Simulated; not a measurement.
The cell is the one relaxed in the Materials Project (mp-574283), not relaxed further here; entries there can be hypothetical. The listed cell was then made from it by scaling, straining or moving an atom.

An input for GdTe: DFT, PBE, all-electron LAPW, scalar-relativistic.

Command: `dft run input.yaml --threads 1 --pin off --max-ram 3072MiB --backend cpu --events-out ev --progress --plain --runs-dir out` The run took about 57 s on 1 thread of a shared machine.

```yaml
crystal:
  lattice:
    - [0.0, 3.0499223176, 3.0499223176]
    - [3.0499223176, 0.0, 3.0499223176]
    - [3.0499223176, 3.0499223176, 0.0]
  atoms:
    - { symbol: Gd, position: [0.0, 0.0, 0.0], spin: 7.0 }
    - { symbol: Te, position: [0.5, 0.5, 0.5] }
magnetization:
  spin_polarized: true
kpoints:
  mp_grid: { grid: [9, 9, 9] }
scf:
  occupations: { method: fermi_dirac, width: 0.05 }
hamiltonian:
  xc: pbe
  pseudopotentials: { kind: all_electron, lapw: { basis_error: 0.001 } }
output:
  forces: true
  stress: true
  eigenvalues: true
```

The results part of the log:

```
SCF 1 converged in 14 iterations: F = -491580.443505 eV  dr2 = 1.56e-9
SCF converged after 14 iterations
Magnetization: 6.8243 μB (32.4121 up, 25.5879 down)
Absolute magnetization: 6.9125 μB (∫|ρ↑−ρ↓|)
Spin contamination: 0.0646 ħ² per cell (⟨S²⟩ above its minimum at these occupations)
Per-site moments (μB) at R_I (Å): [(6.8335735253690615, 1.5728574324941176), (-0.03432593457913313, 1.4770648396584984)]
Free energy (F): -491580.443505 eV
Harris-Foulkes:  -491580.443505 eV  (|F-HF|=1.09e-8)
Internal energy: -491580.423345 eV  (E = F + TS)
E sigma→0 (E₀):  -491580.433425 eV
Entropy (-TS):   -0.020161 eV (-10.080 meV/atom)
Fermi energy:    16.133624 eV
--- Per-component energies (eV) ---
  E_band       = -3742.267758
  E_kinetic    = 528633.621159
  E_xc         = -11599.997911
  E_electrostatic = -1008614.046593  (all electrons and nuclei)
  E_smearing   = -0.020161  (= −TS)
  E_closure    = 0.000000  (closes the sum)
  E_atoms      = -491560.414601  (free atoms, spherical and without spin; not in F)
  Σ components = -491580.443505   (vs F -491580.443505, Δ=0.00e0)
  Basis errors (estimates in eV, not in F): energy 3.8e-4 per atom: plane waves 3.1e-4 (1.7e-4 summed), levels above the bands 2.0e-55, relativity 1.5e-7, radial functions 6.8e-5, core shells 1.9e-7; eigenvalues (radial functions only) 1.7e-6; not estimated: angular momenta, meshes, grids; target (lapw.basis_error) 1.0e-3; muffin-tin radii Te 1.477 Å, Gd 1.573 Å
--- Forces (eV/Å), atoms counted from 1 ---
  atom   1  Gd    -0.00000000     0.00000000    -0.00000000
  atom   2  Te     0.00000000    -0.00000000    -0.00000000
  max |Σ_I F_I| component: 9.50e-30 eV/Å
--- Stress (GPa, compression-positive) ---
        4.951847      -0.000000       0.000000
       -0.000000       4.951847      -0.000000
        0.000000      -0.000000       4.951847
  P = ⅓ Tr σ = 4.9518 GPa (49.518 kbar)
--- Band table (eV; the first three rows and the last of 70) ---
  k-point 0 ↑: bands = ["-255.6218", "-255.6218", "-255.6218", "-144.1061", "-127.1948", "-127.1948", "-127.1948", "-127.1818", "-127.1818", "-94.1486", "-94.1486", "-94.1486", "-29.3499", "-21.5180", "-21.5180", "-21.4890", "-21.4890", "-21.4890", "-6.8642", "-6.8642", "-6.8642", "3.0660", "11.3359", "11.3359", "11.3359", "11.4967", "11.5204", "11.5204", "11.5204", "14.4418", "14.4418", "14.4418", "15.9613", "15.9613", "15.9613", "16.6403", "16.6403", "17.8601", "21.7390"]
  k-point 1 ↑: bands = ["-255.6218", "-255.6218", "-255.6218", "-144.1061", "-127.1948", "-127.1948", "-127.1948", "-127.1818", "-127.1818", "-94.1486", "-94.1486", "-94.1486", "-29.3491", "-21.5181", "-21.5181", "-21.4890", "-21.4889", "-21.4889", "-6.8877", "-6.8647", "-6.8647", "3.1877", "11.3078", "11.3439", "11.3439", "11.4999", "11.5146", "11.5146", "11.5207", "13.5473", "13.9032", "13.9032", "16.1843", "16.1843", "16.2283", "17.3458", "17.3458", "18.6436", "22.1811"]
  k-point 2 ↑: bands = ["-255.6218", "-255.6218", "-255.6218", "-144.1061", "-127.1948", "-127.1948", "-127.1948", "-127.1818", "-127.1818", "-94.1486", "-94.1486", "-94.1486", "-29.3472", "-21.5184", "-21.5184", "-21.4888", "-21.4886", "-21.4886", "-6.9461", "-6.8657", "-6.8657", "3.5162", "11.1629", "11.3707", "11.3707", "11.5009", "11.5009", "11.5079", "11.5215", "12.2836", "13.0983", "13.0983", "16.4988", "16.6856", "16.6856", "18.7668", "18.7668", "20.0803", "22.8907"]
  k-point 34 ↓: bands = ["-249.8377", "-249.8377", "-249.8377", "-144.1096", "-121.4626", "-121.4626", "-121.4565", "-121.4565", "-121.4565", "-94.1523", "-94.1523", "-94.1523", "-26.3413", "-21.5243", "-21.5209", "-21.4959", "-21.4954", "-21.4943", "-4.8526", "-4.8159", "-4.7678", "4.1109", "11.5289", "12.1258", "12.1289", "16.2004", "16.3502", "16.4920", "16.4942", "16.5118", "16.5462", "16.6237", "17.5866", "18.1551", "18.8475", "20.0565", "20.2180", "22.6089", "23.9876"]
```
